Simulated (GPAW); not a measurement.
Runs of GPAW 26.7.0 on Pd. Symmetry: Fm-3m, No. 225, cubic system. The conventional cell has a = 3.893 Å, b = 3.893 Å, c = 3.893 Å, α = 90.00°, β = 90.00°, γ = 90.00°. Around Pd (site symmetry m-3m) lie 12 Pd at 2.75 Å. 

```tsv
task	level	potentials or basis	spin	U	cell	k mesh	optimizer	fmax	max steps	convergence	target pressure	gap on the mesh (eV)	pressure (GPa)	V0 of scaled cells (Å³/atom)	relaxed volume (Å³/atom)	B0 (GPa)
relaxation of cell and atoms	PBEsol	PAW data sets generated in the run's folder for this functional, pw	off	-	relaxed	12 × 12 × 12	BFGS	0.02 eV/Å	60	density=1e-05 forces=0.0001	-	none	0.0	-	14.56	-
relaxation of cell and atoms	PBEsol	PAW data sets generated in the run's folder for this functional, pw	off	-	relaxed to 2 GPa	12 × 12 × 12	BFGS	0.02 eV/Å	60	density=1e-05 forces=0.0001	2 GPa	none	2.0	-	-	-
relaxation of cell and atoms	PBEsol+D3(BJ)	PAW data sets generated in the run's folder for this functional, pw	off	-	relaxed	12 × 12 × 12	BFGS	0.02 eV/Å	60	density=1e-05 forces=0.0001	-	none	0.2	-	14.08	-
single point	PBEsol	PAW data sets generated in the run's folder for this functional, pw	off	-	as given	12 × 12 × 12	-	-	-	-	-	none	(c)	-	-	-
equation of state	PBE	GPAW PAW data sets (gpaw-data 1.2.1), pw	off	-	as given	9 × 9 × 9	-	-	-	-	-	-	-	(a)	-	170
relaxation of cell and atoms	PBEsol	PAW data sets generated in the run's folder for this functional, pw	off	-	relaxed to 30 GPa	12 × 12 × 12	BFGS	0.02 eV/Å	60	density=1e-05 forces=0.0001	30 GPa	none	30.0	-	-	-
equation of state	PBE+U	GPAW PAW data sets (gpaw-data 1.2.1), pw	off	Pd d U = 3 eV	as given	9 × 9 × 9	-	-	-	-	-	-	-	15.25	-	148
relaxation of cell and atoms	PBEsol	PAW data sets generated in the run's folder for this functional, pw	off	-	relaxed to 10 GPa	12 × 12 × 12	BFGS	0.02 eV/Å	60	density=1e-05 forces=0.0001	10 GPa	none	10.2	-	-	-
relaxation of cell and atoms	PBEsol+D3(BJ)+ATM	PAW data sets generated in the run's folder for this functional, pw	off	-	relaxed	12 × 12 × 12	BFGS	0.02 eV/Å	60	density=1e-05 forces=0.0001	-	none	0.1	-	14.21	-
single point	PBEsol	PAW data sets generated in the run's folder for this functional, pw	off	-	cell strained at random at fixed volume	12 × 12 × 12	-	-	-	-	-	none	-2.4	-	-	-
relaxation of cell and atoms	PBEsol+D4	PAW data sets generated in the run's folder for this functional, pw	off	-	relaxed	12 × 12 × 12	BFGS	0.02 eV/Å	60	density=1e-05 forces=0.0001	-	none	0.1	-	14.36	-
band structure	AM05	PAW data sets generated in the run's folder for this functional, pw	SOC, no magnetisation	-	as given	9 × 9 × 9	-	-	-	-	-	-	(b)	-	-	-
```

Alike in all rows: cutoff (eV) 600; smearing fermi-dirac 0.05 eV.

Question: Estimate the missing entries.

Answer: (a) 15.29; (b) -3.6; (c) -2.5.

Caveats: the real-space grid changes only in steps as the cell moves (some runs); pairwise dispersion overbinds metals, which lowers pressure and volume (some runs); the U is typed as a test and isn't derived for this compound (some runs); spin-orbit coupling was added after a scalar SCF, so levels and gaps hold it while energy, forces, pressure and moments don't (some runs); this program's spin-orbit splittings come out too wide for heavy elements (some runs).

A k mesh can miss the band edges, and rows without SOC leave out spin-orbit coupling on Pd.

A gap of «none» marks a metal or a gap under the smearing width.

Run times: 12 timed runs behind this took 11 to 87 s of wall time each (median 34 s), on one thread of various Arm Neoverse and Intel Xeon processors. For example: AM05 band structure, 16 s; PBEsol cell relaxation (4 runs), 31 to 39 s each; PBE equation of state, 33 s; PBE+U equation of state, 37 s; PBEsol+D4 cell relaxation, 37 s; PBEsol single point (2 runs), 11 to 87 s each. This isn't a like-for-like benchmark. The hosts were shared, so the times are rough.
